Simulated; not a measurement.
Convergence of ZrIr

```
Zr Ir
1.0
     3.31800    0.00000    0.00000
     0.00000    3.31800    0.00000
     0.00000    0.00000    3.31800
Zr Ir
1 1
Direct
  0.50000 0.50000 0.50000
  0.00000 0.00000 0.00000
```

Atoms are numbered in the order listed.

The cell is COD entry 1523583, as deposited and not checked against the literature; nothing was relaxed.

Spin polarisation is left out, and whether a magnetic state lies lower isn't shown here.

No spin–orbit coupling, which matters for the heavy atoms here.

Level of theory: DFT, PBE, all-electron LAPW, scalar-relativistic.

The runs use a Γ-centred 10×10×10 k mesh, Fermi–Dirac smearing of 0.05 eV, basis error target 0.25 meV/atom, no spin polarisation. One setting is then changed at a time.

| filling | energy at zero smearing less the base's (meV/atom) | P (GPa) | cutoff chosen (eV) |
| --- | --- | --- | --- |
| Fermi–Dirac 0.05 eV (base) | 0.0 | -2.16 | 262 |
| tetrahedron | 1.3 | – | 262 |
| cold 0.15 eV | -0.6 | -2.18 | 262 |
| Gaussian 0.2 eV | -0.6 | -2.06 | 262 |
| Fermi–Dirac 0.28 eV | ? | ? | 262 |
| Methfessel–Paxton 0.2 eV | 0.1 | -2.17 | 262 |

Question: Give the missing entry: row "Fermi–Dirac 0.28 eV", column "energy at zero smearing less the base's (meV/atom)".

Answer: -5.6.

Question: Give the missing entry: row "Fermi–Dirac 0.28 eV", column "P (GPa)".

Answer: -1.26.

Time and hardware: 6 timed runs behind this (inputs of 2 atoms) needed 33 to 41 s of wall time each (median 35 s), on one thread of Arm Neoverse V1 (where recorded). Some hosts were shared, and the program was a development build.
